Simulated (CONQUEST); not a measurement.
# InP (F-43m) in CONQUEST: further runs

Runs on InP. Level: LDA. Tasks: equation of state.

Program: CONQUEST 1.3. These are calculated values, not measurements. Logs are shortened: lines on timing, memory, paths and dates and some standing lists are left out, and cuts for length are marked.

**Measured values to compare with.**

A printed reference work, data compilation reports, for a bulk crystal of InP: bulk modulus 71 GPa.

The runs below are set against these values where they give the same quantity.

## 1. Starting point

Symmetry: F-43m, No. 216, cubic system. The conventional cell has a = 5.861 Å, b = 5.861 Å, c = 5.861 Å, α = 90.00°, β = 90.00°, γ = 90.00°. In (site symmetry -43m) has 4 P at 2.54 Å as nearest neighbours. P (site symmetry -43m) has 4 In at 2.54 Å as nearest neighbours.

## 2. Equation of state, LDA, 23.66 Å³/atom (volume scaled by 0.94)

Conquest_input

```
IO.Title InP
IO.Coordinates coords.dat
IO.FractionalAtomicCoords T
IO.Iprint 2
IO.Iprint_init 1
General.NumberOfSpecies 2
General.PseudopotentialType hamann
AtomMove.TypeOfRun static
AtomMove.FullStress T
Grid.PointsAlongX 40
Grid.PointsAlongY 40
Grid.PointsAlongZ 60
DM.SolutionMethod diagon
Diag.MPMesh T
Diag.GammaCentred T
Diag.MPMeshX 7
Diag.MPMeshY 7
Diag.MPMeshZ 5
Diag.kT 0.00183747
minE.SCTolerance 1e-6
SC.MaxIters 100
IO.AtomChargeOutput T
%block ChemicalSpeciesLabel
1 114.820 In
2 30.970 P
%endblock
```

coords.dat

```
    7.6718165351     0.0000000000     0.0000000000
    0.0000000000     7.6718165351     0.0000000000
    0.0000000000     0.0000000000    10.8495869907
4
  0.0000000000   0.0000000000   0.0000000000 1 T T T
  0.5000000000   0.5000000000   0.5000000000 1 T T T
  0.0000000000   0.5000000000   0.2500000000 2 T T T
  0.5000000000   0.0000000000   0.7500000000 2 T T T
```

Potentials or basis: PseudoDojo NC LDA, DZP, grid of 40 × 40 × 60 points.

On the command line:

```sh
$ Conquest
```

The log of the run:

```text
Simulation cell dimensions:     7.6718 a0 x     7.6718 a0 x    10.8496 a0

      Atomic coordinates (a0)
         Atom         X         Y         Z  Species
            1    0.0000    0.0000    0.0000        1
            2    3.8359    3.8359    5.4248        1
            3    0.0000    3.8359    2.7124        2
            4    3.8359    0.0000    8.1372        2

         Monkhorst-Pack mesh:   7 x   7 x   5 gamma-centred
        This calculation includes non-local pseudopotentials,
         with a maximum core radius of      8.31263461

    Job title: InP
    Job to be run: static calculation

[... 5 lines left out ...]
      Using Fermi-Dirac smearing

    Integration grid size:     40 x   40 x   60

    Integration grid spacing:  0.192 a0 x 0.192 a0 x 0.181 a0

    Number of species:  2
    --------------------------------------------------------
    |   #  mass (au)  Charge (e)  SF Rad (a0)  NSF  Label  |
    --------------------------------------------------------
    |   1    114.820      13.000        8.631   18  In     |
    |   2     30.970       5.000        7.096   13  P      |
    --------------------------------------------------------
          SCF tolerance:                 0.00000100
          SCF iterations:               100

    LibXC version:  6. 2. 2
    Using the LDA functional Slater exchange
    Using the LDA functional Perdew & Wang

           radial cut-off to be used is taken to be max PAO cut-off radius for this species:    8.312635

           greatest ang. mom. for making density from PAOs:  2

           radial cut-off to be used is taken to be max PAO cut-off radius for this species:    6.725484

           greatest ang. mom. for making density from PAOs:  2
    Minimum blocs/proc is     1500. Maximum blocs/proc is     1500
    set_atom_dens: In set_atomic_density, electrons :      36.000000000000
 matrix_size & matrix_size_padH =           62          62

    Screened ion int: energy:    -110.821503726281 Ha

    new_SC_potl: Starting.  Tolerance:  0.10000E-05

    PulayMixSC: Starting Pulay mixing, A_up =  0.500 A_dn =  0.500
    PulayMixSC: Spin non-polarised calculation.
          Harris-Foulkes Energy            :      -146.439461794972885 Ha
          GroundState Energy (E-(1/2)TS)   :      -146.439461800526232 Ha
          Free Energy (E-TS)               :      -146.439461806079606 Ha
          DFT Total Energy                 :      -146.364474321014370 Ha
          Total number of electrons        :        36.000000000001457
    PulayMixSC: Pulay iteration     1 residual:              0.29844E-02
          Harris-Foulkes Energy            :      -146.405424995035332 Ha
          GroundState Energy (E-(1/2)TS)   :      -146.405425035769440 Ha
          Free Energy (E-TS)               :      -146.405425076503519 Ha
          DFT Total Energy                 :      -146.403562339052883 Ha
          Total number of electrons        :        36.000029638047621
    PulayMixSC: Pulay iteration     2 residual:              0.96706E-03
          Harris-Foulkes Energy            :      -146.404402684794235 Ha
          GroundState Energy (E-(1/2)TS)   :      -146.404402712310855 Ha
          Free Energy (E-TS)               :      -146.404402739827475 Ha
          DFT Total Energy                 :      -146.404228873501239 Ha
          Total number of electrons        :        36.000045342105956
    PulayMixSC: Pulay iteration     3 residual:              0.42998E-03
          Harris-Foulkes Energy            :      -146.404246060958826 Ha
          GroundState Energy (E-(1/2)TS)   :      -146.404246091041273 Ha
          Free Energy (E-TS)               :      -146.404246121123720 Ha
          DFT Total Energy                 :      -146.404243637994000 Ha
          Total number of electrons        :        36.000059233330383
    PulayMixSC: Pulay iteration     4 residual:              0.40951E-04
          Harris-Foulkes Energy            :      -146.404244347399839 Ha
          GroundState Energy (E-(1/2)TS)   :      -146.404244377722932 Ha
          Free Energy (E-TS)               :      -146.404244408046026 Ha
          DFT Total Energy                 :      -146.404244282895604 Ha
          Total number of electrons        :        36.000060558318538
    PulayMixSC: Pulay iteration     5 residual:              0.55364E-05
          Harris-Foulkes Energy            :      -146.404244293870477 Ha
          GroundState Energy (E-(1/2)TS)   :      -146.404244324193826 Ha
          Free Energy (E-TS)               :      -146.404244354517203 Ha
          DFT Total Energy                 :      -146.404244292035855 Ha
          Total number of electrons        :        36.000060843614897
    PulayMixSC: Pulay iteration     6 residual:              0.82300E-06
    PulayMixSC: Reached SCF tolerance of  0.82300E-06 after      6 iterations
      | Number of electrons      =        36.000061
      |* band energy as 2Tr[K.H] =       -20.405793413542057 Ha
      |  screened ion-ion energy =      -110.821503726281122 Ha
      |  Ha correction           =         0.789251022303137 Ha
      |  XC correction           =       -15.966201290294013 Ha
      | GS Energy as E-(1/2)TS   =      -146.404244324193826 Ha
      | Free Energy as E-TS      =      -146.404244354517203 Ha
      |* Harris-Foulkes energy   =      -146.404244293870477 Ha
      |* DFT total energy        =      -146.404244292035855 Ha
      |  estimated accuracy      =        -0.000000001834621 Ha

    force: Forces on atoms (Ha/a0)
    force:  Atom   X              Y              Z
    force:     1  -0.0000000000  -0.0000000000   0.0000000000
    force:     2  -0.0000000000  -0.0000000000   0.0000000000
    force:     3  -0.0000000000  -0.0000000000  -0.0000000000
    force:     4  -0.0000000000   0.0000000000   0.0000000000

    force: Maximum force :        0.00000000(Ha/a0) on atom         1 in z direction
    force: Force Residual:        0.00000000 Ha/a0
    force: Total stress:         -4.06611576     0.00000000    -0.00000000 GPa
                             0.00000000    -4.06611576     0.00000000
                            -0.00000000     0.00000000    -4.10878161
    force: Average pressure:      4.08033771 GPa

    force: Finished force
    get_E_and_F: Change in energy during last step of electronic optimisation:  0.53529E-07

    BIBLIOGRAPHY: Please consider citing the following references in the conquest.bib file

    CONQUEST:         Bowler2002pt, Miyazaki2004, Nakata2020
    Basis:            Bowler2019
    DM:               Bowler:2006xr
    Pseudopotentials: Hamann2013, Bowler2019
    XC references from LibXC:
      P. A. M. Dirac.,  Math. Proc. Cambridge Philos. Soc. 26, 376 (1930)
```

Wall time 37 s (1 thread of AMD EPYC 9R45 (Zen 5), shared host); peak memory 0.81 GiB.

Results:

```
Free energy            : -3983.8624 eV
Pressure               : 4.1 GPa
Band gap on the k mesh : 0.91 eV
Mulliken charges       : In +0.98; P -0.98 e
```

Caveat: Mulliken charges move with the basis; spin-orbit coupling is left out, which moves the levels of the heavy elements; an odd mesh through Γ misses points on the zone boundary, where band edges often lie; the basis of atomic orbitals isn't converged, which shifts pressures, moduli and gaps.

## 3. Equation of state, LDA, 24.16 Å³/atom (volume scaled by 0.96)

Conquest_input is that of step 2.

coords.dat

```
    7.7258451921     0.0000000000     0.0000000000
    0.0000000000     7.7258451921     0.0000000000
    0.0000000000     0.0000000000    10.9259950504
4
  0.0000000000   0.0000000000   0.0000000000 1 T T T
  0.5000000000   0.5000000000   0.5000000000 1 T T T
  0.0000000000   0.5000000000   0.2500000000 2 T T T
  0.5000000000   0.0000000000   0.7500000000 2 T T T
```

Potentials or basis: PseudoDojo NC LDA, DZP, grid of 40 × 40 × 60 points.

On the command line:

```sh
$ Conquest
```

It took 38 s on 1 thread of AMD EPYC 9R45 (Zen 5), shared host; peak memory 0.79 GiB.

The run converged. Its results:

* Free energy: -3983.9019 eV
* Pressure: 2.2 GPa
* Band gap on the k mesh: 0.78 eV
* Mulliken charges: In +0.96; P -0.96 e

Caveat: Mulliken charges move with the basis; spin-orbit coupling is left out, which moves the levels of the heavy elements; an odd mesh through Γ misses points on the zone boundary, where band edges often lie; the basis of atomic orbitals isn't converged, which shifts pressures, moduli and gaps.

## 4. Equation of state, LDA, 24.66 Å³/atom (volume scaled by 0.98)

Conquest_input is that of step 3.

coords.dat

```
    7.7791285669     0.0000000000     0.0000000000
    0.0000000000     7.7791285669     0.0000000000
    0.0000000000     0.0000000000    11.0013491215
4
  0.0000000000   0.0000000000   0.0000000000 1 T T T
  0.5000000000   0.5000000000   0.5000000000 1 T T T
  0.0000000000   0.5000000000   0.2500000000 2 T T T
  0.5000000000   0.0000000000   0.7500000000 2 T T T
```

On the command line:

```sh
$ Conquest
```

Run time: 35 s. Hardware: 1 thread of AMD EPYC 9R45 (Zen 5), shared host; peak memory 0.76 GiB.

The run converged. Its results:

| Property | Result |
| --- | --- |
| Free energy | -3983.9200 eV |
| Pressure | 0.6 GPa |
| Band gap on the k mesh | 0.65 eV |
| Mulliken charges | In +0.94; P -0.94 e |

Caveat: Mulliken charges move with the basis; spin-orbit coupling is left out, which moves the levels of the heavy elements; an odd mesh through Γ misses points on the zone boundary, where band edges often lie; the basis of atomic orbitals isn't converged, which shifts pressures, moduli and gaps; the run breaks the cell's symmetry a little.

## 5. Equation of state, LDA, 25.17 Å³/atom

Conquest_input is that of step 4.

coords.dat

```
    7.8316918409     0.0000000000     0.0000000000
    0.0000000000     7.8316918409     0.0000000000
    0.0000000000     0.0000000000    11.0756848164
4
  0.0000000000   0.0000000000   0.0000000000 1 T T T
  0.5000000000   0.5000000000   0.5000000000 1 T T T
  0.0000000000   0.5000000000   0.2500000000 2 T T T
  0.5000000000   0.0000000000   0.7500000000 2 T T T
```

On the command line:

```sh
$ Conquest
```

Wall time 37 s (1 thread of AMD EPYC 9R45 (Zen 5), shared host); peak memory 0.76 GiB.

The run converged. Its results:

| Item | Value |
| --- | --- |
| Free energy | -3983.9192 eV |
| Pressure | -0.8 GPa |
| Band gap on the k mesh | 0.53 eV |
| Mulliken charges | In +0.91; P -0.91 e |

Caveat: Mulliken charges move with the basis; spin-orbit coupling is left out, which moves the levels of the heavy elements; an odd mesh through Γ misses points on the zone boundary, where band edges often lie; the basis of atomic orbitals isn't converged, which shifts pressures, moduli and gaps; the run breaks the cell's symmetry a little.

## 6. Equation of state, LDA, 25.67 Å³/atom (volume scaled by 1.02)

Conquest_input is that of step 5.

coords.dat

```
    7.8835588613     0.0000000000     0.0000000000
    0.0000000000     7.8835588613     0.0000000000
    0.0000000000     0.0000000000    11.1490358601
4
  0.0000000000   0.0000000000   0.0000000000 1 T T T
  0.5000000000   0.5000000000   0.5000000000 1 T T T
  0.0000000000   0.5000000000   0.2500000000 2 T T T
  0.5000000000   0.0000000000   0.7500000000 2 T T T
```

Potentials or basis: PseudoDojo NC LDA, DZP, grid of 40 × 40 × 60 points.

On the command line:

```sh
$ Conquest
```

It took 39 s on 1 thread of AMD EPYC 9R45 (Zen 5), shared host; peak memory 0.76 GiB.

The run converged. Its results:

* Free energy: -3983.9010 eV
* Pressure: -2.1 GPa
* Band gap on the k mesh: 0.41 eV
* Mulliken charges: In +0.89; P -0.89 e

Caveat: Mulliken charges move with the basis; spin-orbit coupling is left out, which moves the levels of the heavy elements; an odd mesh through Γ misses points on the zone boundary, where band edges often lie; the basis of atomic orbitals isn't converged, which shifts pressures, moduli and gaps.

## 7. Equation of state, LDA, 26.17 Å³/atom (volume scaled by 1.04)

Conquest_input is that of step 6.

coords.dat

```
    7.9347522365     0.0000000000     0.0000000000
    0.0000000000     7.9347522365     0.0000000000
    0.0000000000     0.0000000000    11.2214342255
4
  0.0000000000   0.0000000000   0.0000000000 1 T T T
  0.5000000000   0.5000000000   0.5000000000 1 T T T
  0.0000000000   0.5000000000   0.2500000000 2 T T T
  0.5000000000   0.0000000000   0.7500000000 2 T T T
```

On the command line:

```sh
$ Conquest
```

Run time: 36 s. Hardware: 1 thread of AMD EPYC 9R45 (Zen 5), shared host; peak memory 0.71 GiB.

Results (log left out):

| Quantity | Value |
| --- | --- |
| Free energy | -3983.8673 eV |
| Pressure | -3.3 GPa |
| Band gap on the k mesh | 0.30 eV |
| Mulliken charges | In +0.87; P -0.87 e |

Caveat: Mulliken charges move with the basis; spin-orbit coupling is left out, which moves the levels of the heavy elements; an odd mesh through Γ misses points on the zone boundary, where band edges often lie; the basis of atomic orbitals isn't converged, which shifts pressures, moduli and gaps.

## 8. Equation of state, LDA, 26.68 Å³/atom (volume scaled by 1.06)

Conquest_input is that of step 7.

coords.dat

```
    7.9852934222     0.0000000000     0.0000000000
    0.0000000000     7.9852934222     0.0000000000
    0.0000000000     0.0000000000    11.2929102559
4
  0.0000000000   0.0000000000   0.0000000000 1 T T T
  0.5000000000   0.5000000000   0.5000000000 1 T T T
  0.0000000000   0.5000000000   0.2500000000 2 T T T
  0.5000000000   0.0000000000   0.7500000000 2 T T T
```

On the command line:

```sh
$ Conquest
```

Run time: 36 s. Hardware: 1 thread of AMD EPYC 9R45 (Zen 5), shared host; peak memory 0.71 GiB.

The run converged. Its results:

- Free energy: -3983.8197 eV
- Pressure: -4.3 GPa
- Band gap on the k mesh: 0.18 eV
- Mulliken charges: In +0.84; P -0.84 e

Caveat: Mulliken charges move with the basis; spin-orbit coupling is left out, which moves the levels of the heavy elements; an odd mesh through Γ misses points on the zone boundary, where band edges often lie; the basis of atomic orbitals isn't converged, which shifts pressures, moduli and gaps.

## 9. Equation of state, LDA

Potentials or basis: PseudoDojo NC LDA, DZP, grid of 40 × 40 × 60 points.

No new run: the results of the series are fitted here.

Results:

```yaml
Equilibrium_volume: 24.89 Å³/atom
Bulk_modulus: 72 GPa
Pressure_derivative_of_the_bulk_modulus: 4.2
```

Energy against volume, from the lowest point:
```tsv
volume (Å³/atom)	energy (meV/atom)
23.657	14.40
24.160	4.53
24.663	0.00
25.167	0.20
25.670	4.75
26.173	13.18
26.677	25.09
```

Caveat: the DZP basis gives volumes some 2 % larger than converged bases do, and moduli off by several per cent; the basis of atomic orbitals isn't converged, which shifts pressures, moduli and gaps.

## 10. Against experiment

Step 9. Measured bulk modulus of InP: 71 GPa (a printed reference work, data compilation). This calculation gives 72 GPa (+1.1 %). The fit is for a static lattice scaled at fixed shape and fixed fractional positions.
